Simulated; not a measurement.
# TaInSe$_{2}$: frozen-core PAW against all-electron methods

```xyz
4
Lattice="3.4410 0.0000 0.0000 -1.7205 2.9800 0.0000 0.0000 0.0000 9.3479" Properties=species:S:1:pos:R:3 pbc="T T T"
Ta    1.7205    0.9933    4.6739
In    0.0000    1.9867    0.0000
Se    0.0000    1.9867    6.3292
Se    0.0000    1.9867    3.0187
```

Atoms are numbered in the order listed.

Conventional cell: a = 3.441 Å, b = 3.441 Å, c = 9.348 Å, α = 90.00°, β = 90.00°, γ = 120.00°. Ta (atom 1) has 6 Se at 2.59 Å as nearest neighbours. In (atom 2) is surrounded by 2 Se at 3.02 Å and 6 In at 3.44 Å. Se (atom 3) is surrounded by 3 Ta at 2.59 Å.

Structure from Materials Project entry mp-999136 (possibly hypothetical), not relaxed further.

Spin–orbit coupling is left out, though it moves levels of the heavy atoms by tenths of an eV or more.

Methods: DFT, PBEsol, PAW with the program's default frozen-core files, scalar-relativistic; DFT, PBEsol, all-electron PAW with datasets made for the crystal, scalar-relativistic; DFT, PBEsol, all-electron LAPW, scalar-relativistic.

For PAW: a Γ-centred 11×11×4 k mesh, Fermi–Dirac smearing of 0.03 eV, cutoff 420 eV, no spin polarisation; the PAW files were made with PBE, and the program remakes their frozen cores for this functional. The crystal-made all-electron datasets (AE datasets) take a cutoff of 400 eV at this cell. LAPW targets a basis error of 1 meV/atom. The runs share mesh, smearing and spin set-up. Plane-wave (PAW) pressures include the program's estimate of the Pulay term.

Stress and pressure are positive in compression.

Spin–orbit coupling is left out, which moves gradients at and beside heavy atoms by some per cent and at worst by a factor of two.

In a metal, gradients converge slowly with the k mesh: the values move by tens of per cent from one mesh to another, at times in sign, so only the comparison on one mesh counts.

Levels count from the Fermi level.

```tsv
quantity	PAW	AE datasets	LAPW
pressure (GPa)	-2.20	-2.17	-2.17
stress xx (GPa)	-2.55	-2.53	-2.52
stress zz (GPa)	-1.50	-1.47	-1.47
force on Se3, z (eV/Å)	?	-0.036	-0.037
highest filled level at A (eV)	-0.665	-0.666	-0.666
lowest empty level at A (eV)	2.463	2.462	2.462
highest filled level at K (eV)	-0.075	-0.075	-0.075
lowest empty level at K (eV)	0.198	0.197	0.197
highest filled level at M (eV)	-0.274	-0.273	-0.273
lowest empty level at M (eV)	3.040	3.039	3.039
field gradient Vzz at Ta1 (10²¹ V/m²)	?	?	–
field gradient Vzz at In2 (10²¹ V/m²)	4.04	4.02	–
field gradient Vzz at Se3 (10²¹ V/m²)	1.72	1.75	–
```

Q: Fill in "AE datasets" for the row "field gradient Vzz at Ta1 (10²¹ V/m²)".

A: -11.44.

Q: What belongs in the row "force on Se3, z (eV/Å)", column "PAW"?

A: -0.041.

Q: Give the missing entry: row "field gradient Vzz at Ta1 (10²¹ V/m²)", column "PAW".

A: -11.95.

Timing: 3 timed runs behind this (inputs of 4 atoms) needed 61 s to 4.6 min of wall time each, on one thread (processor not recorded). The program was a development build.
